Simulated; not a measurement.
**Response of Ba2HN to small distortions**

```xyz
4
Lattice="2.0130 1.1622 6.8310 -2.0130 1.1622 6.8310 0.0000 -2.3244 6.8310" Properties=species:S:1:pos:R:3 pbc="T T T"
Ba    0.0000    0.0000    4.9191
Ba    0.0000    0.0000   15.5739
H     0.0000    0.0000    0.0000
N     0.0000    0.0000   10.2465
```

Atoms are numbered in the order listed.

Conventional cell: a = 4.026 Å, b = 4.026 Å, c = 20.493 Å, α = 90.00°, β = 90.00°, γ = 120.00°. Ba (atom 1) is surrounded by 3 N at 2.77 Å and 3 H at 3.01 Å. H (atom 3) has 6 Ba at 3.01 Å as nearest neighbours. Around N (atom 4) lie 6 Ba at 2.77 Å.

The cell is a measured one (Crystallography Open Database entry 4030485); the temperature and pressure of the measurement aren't taken into account, and nothing was relaxed.

Spin–orbit coupling is left out, though it moves levels of the heavy atoms by tenths of an eV or more.

Level of theory: DFT, PBEsol, all-electron LAPW, scalar-relativistic.

Sampling and basis: a Γ-centred 9×9×9 k mesh, Fermi–Dirac smearing of 0.01 eV, basis error target 1 meV/atom, no spin polarisation.

The unchanged cell is at -1.87 GPa.

x, y and z are the Cartesian axes of the cell as listed; fractional coordinates follow a strain, and an engineering shear is twice the off-diagonal strain component.

(1) With this change (equal xy, yz and zx engineering shear strains of -2 %), what becomes of the energy and stress and forces and gap?

With equal xy, yz and zx engineering shear strains of -1 %: energy change under 1 meV/atom; stress change (xx, yy, zz, yz, xz, xy) 0.03, 0.01, 0.02, 0.28, 0.29, 0.25 GPa, compression positive; change of the force on Ba1 (0.011, 0.021, 0.002) eV/Å; gap on the k mesh 1.08 → 1.03 eV.

(2) With this change (equal xy, yz and zx engineering shear strains of +1 %), what becomes of the energy and stress and forces and gap?

With equal xy, yz and zx engineering shear strains of +2 %: energy change +2 meV/atom; stress change (xx, yy, zz, yz, xz, xy) 0.07, 0.07, 0.08, -0.54, -0.54, -0.46 GPa, compression positive; change of the force on Ba1 (-0.022, -0.039, 0.007) eV/Å; gap on the k mesh 1.08 → 1.02 eV.

Answers

(1) Energy change +2 meV/atom; stress change (xx, yy, zz, yz, xz, xy) 0.09, 0.05, 0.09, 0.57, 0.59, 0.52 GPa, compression positive; change of the force on Ba1 (0.023, 0.043, 0.007) eV/Å; gap on the k mesh 1.08 → 0.95 eV.

(2) Energy change under 1 meV/atom; stress change (xx, yy, zz, yz, xz, xy) 0.02, 0.02, 0.02, -0.27, -0.27, -0.24 GPa, compression positive; change of the force on Ba1 (-0.011, -0.020, 0.002) eV/Å; gap on the k mesh 1.08 → 1.05 eV.

Run times: 5 timed runs behind this (inputs of 4 atoms) took 2 to 3.1 min of wall time each (median 3.1 min), on one thread of AMD EPYC 7R43 (Zen 3) or Intel Xeon Platinum 8488C (Sapphire Rapids). Launch command: `dft run input.yaml --threads 1 --pin off --max-ram 4096MiB --backend cpu --events-out ev --progress --plain --runs-dir out`. The hosts were shared with other jobs. The program was a development build.
